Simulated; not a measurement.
This script for a scan of one input key of EuMg, space group Pm-3m with the program through its Python package holds a mistake.

Script `edit_eumg.py`:
```python
# -*- coding: utf-8 -*-
"""Editing single keys of the input for EuMg."""

from dataclasses import dataclass

import dft as az
from pymatgen.core import Lattice, Structure
from pymatgen.io.ase import AseAtomsAdaptor


@dataclass(frozen=True)
class RunConfig:
    functional: str = "pbesol"
    ecut: int = 80
    smearing: str = "Fermi-Dirac"
    max_scf: int = 55


opts = RunConfig()


def main():
    pmg_structure = Structure(
        Lattice([[4.041333, 0.0, 0.0], [0.0, 4.041333, 0.0], [0.0, 0.0, 4.041333]]),
        ["Eu", "Mg"],
        [
            [0.5, 0.5, 0.5],
            [0.0, 0.0, 0.0],
        ],
    )
    xtal = az.Crystal.from_ase(AseAtomsAdaptor.get_atoms(pmg_structure)).moments(Eu=4.9)

    calc = (
        xtal.calculation()
        .functional(opts.functional)
        .pseudopotentials("paw")
        .basis(opts.ecut)
        .kpoints(8, center="gamma")
        .occupations(opts.smearing, width=50 * az.meV)
        .spin("collinear")
        .scf(max_iterations=opts.max_scf)
        .band_table()
    )
    typed = calc.input()
    rows = []
    for value in [1, 2, 3]:
        edited = typed.set(az.key.basis.xc_grid, value)
        r = az.Session.from_dict(edited).plan().execute().report
        rows.append((value, r["free_energy_ev"], r["n_iterations"], len(r["eigenvalues_ev"][0]) if "eigenvalues_ev" in r else 0))
    print("       xc grid            F eV      iterations    bands listed")
    for row in rows:
        print(f"{str(row[0]):>14s}  {row[1]:14.5f}  {row[2]:14d}  {row[3]:14d}")


if __name__ == "__main__":
    main()
```

```console
$ python edit_eumg.py
DeckWarning: basis.ecutwfc = 80 eV is below the records' recommended 420 eV, and the density's cutoff is lower with it unless basis.ecutrho_ratio is high enough to keep the records' density cutoff: compare with a run at a higher cutoff
DeckWarning: where an SCF of this run starts from atoms to list the orders of its open shells, Eu (site 0, from 0) starts with 6.32 μB on its 4f shell, in the place of the 4.90 μB that the deck gives it: an open f shell starts with all that it can hold by Hund's first rule. To start from spheres of the given moment, type scf.initial_density.shell_occupations: []
DeckWarning: basis.ecutrho_ratio 4 (ecutrho = 320 eV, dense FFT grid 12×12×12): the grid does not resolve the core-correction charge of Eu (measure 0.09 e/Å^2.5); warned from 0.08. The energy and each atom's force then go with where the atoms sit on the grid: on a 12-atom cubic HfO2 cell under PBE a rigid shift of all atoms moved the force on Hf by 0.18 eV/Å at 0.48, by 0.036 at 0.24 and by 0.007 at 0.11. If this deck is also warned that a cutoff or its ratio is below what is recommended, mend [...]
RunWarning: the starting moments were not kept: the SCF closed with an absolute magnetisation of 4.7e-5 μB, where they sum to 4.9 μB in size (1 site). That is at most 0.1 of that sum. Measured as dr2_m measures the in/out step, that magnetisation stands 2.5e-10 eV from none, at or under the dr2_threshold of 1.0e-7 eV: it is no larger than a step whose dr2_m would equal this threshold. The system may hold no moment; this SCF shows only that its start led to no more than that. To try another [...]
       xc grid            F eV      iterations    bands listed
             1     -9856.03555              12              21
             2     -9856.02027              20              21
             3     -9856.01991              21              21
```
(Warnings from the package without file and line, shortened, repeats left out.)

No error stopped it. What is wrong with the input all the same?

The fault: the plane-wave cutoff is far below what the potentials need. The change:

```diff
--- before
+++ after
@@ -13,3 +13,3 @@
     functional: str = "pbesol"
-    ecut: int = 80
+    ecut: int = 550
     smearing: str = "Fermi-Dirac"
```

The mended script runs so:

```console
$ python edit_eumg.py
DeckWarning: where an SCF of this run starts from atoms to list the orders of its open shells, Eu (site 0, from 0) starts with 6.32 μB on its 4f shell, in the place of the 4.90 μB that the deck gives it: an open f shell starts with all that it can hold by Hund's first rule. To start from spheres of the given moment, type scf.initial_density.shell_occupations: []
       xc grid            F eV      iterations    bands listed
             1    -10576.64713              13              21
             2    -10576.64713              13              21
             3    -10576.64713              13              21
```
(Warnings from the package without file and line, repeats left out.)

Reading the output:
- Total energies depend on the potentials; only differences at equal settings carry meaning. A total without «per atom» is that of the whole cell that was run.
- Open f shells: without a Hubbard U, without spin-orbit coupling; the state reached hangs on the start and needn't be the lowest.
- The structure comes from a database of computed cells and needn't be a stable or known phase.
- Timing: 30 s on 1 thread of Arm Neoverse V2, with other jobs on the host, peak memory 0.61 GiB.
